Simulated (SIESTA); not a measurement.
The system is Cr2PdO4, a slab with vacuum.

```
CELL_PARAMETERS angstrom
2.94411 0.00000 0.00000
-1.47206 2.54968 0.00000
0.00000 0.00000 23.01811
ATOMIC_POSITIONS crystal
O 0.00000 0.00000 0.32583
Cr 0.33333 0.66667 0.36925
O 0.66667 0.33333 0.41266
Pd 0.66667 0.33333 0.50000
O 0.66667 0.33333 0.58734
Cr 0.00000 0.00000 0.63075
O 0.33333 0.66667 0.67417
```

Base run:

* Program: SIESTA 5.4.2
* Functional: PBE
* Potentials or basis: PseudoDojo 0.4 standard (PBE files)
* Basis: DZP (energy shift 0.003 Ry; two zetas on semicore shells)
* Grid cutoff: 800 Ry
* Energy shift: 0.003 Ry
* k mesh: 7 × 7 × 1
* Occupations: fermi-dirac, width 0.05 eV
* Spin: collinear spin, ferromagnetic start
* Starting moments: [0.0, 3.0, 0.0, 0.0, 0.0, 3.0, 0.0] μB

Its results: net moment 4.81 μB per cell; site moments O -0.13, -0.05; Cr +2.62; Pd -0.08 μB; largest force 2.117 eV/Å.

The run is repeated on the same cell with these changes: hubbard terms from none to Cr d U = 6 eV, Pd d U = 6 eV. What comes out?

Net moment 5.22 μB per cell; site moments O -0.51, -0.18; Cr +3.26; Pd +0.07 μB; largest force 2.375 eV/Å.

Caveats: only a ferromagnetic start was run, and an antiferromagnetic order may lie lower in energy.

Not every run made on this cell is shown here.

Wall time of the runs with 7 atoms in the input: PBE band structure, 5.7 min; PBE+U band structure, 17 min. They ran on one thread of Arm Neoverse V1. Launch command: `siesta < Cr2PdO4.fdf > Cr2PdO4.out 2>&1`. Each time covers all that its run computed. The hosts were shared, so the times are rough.
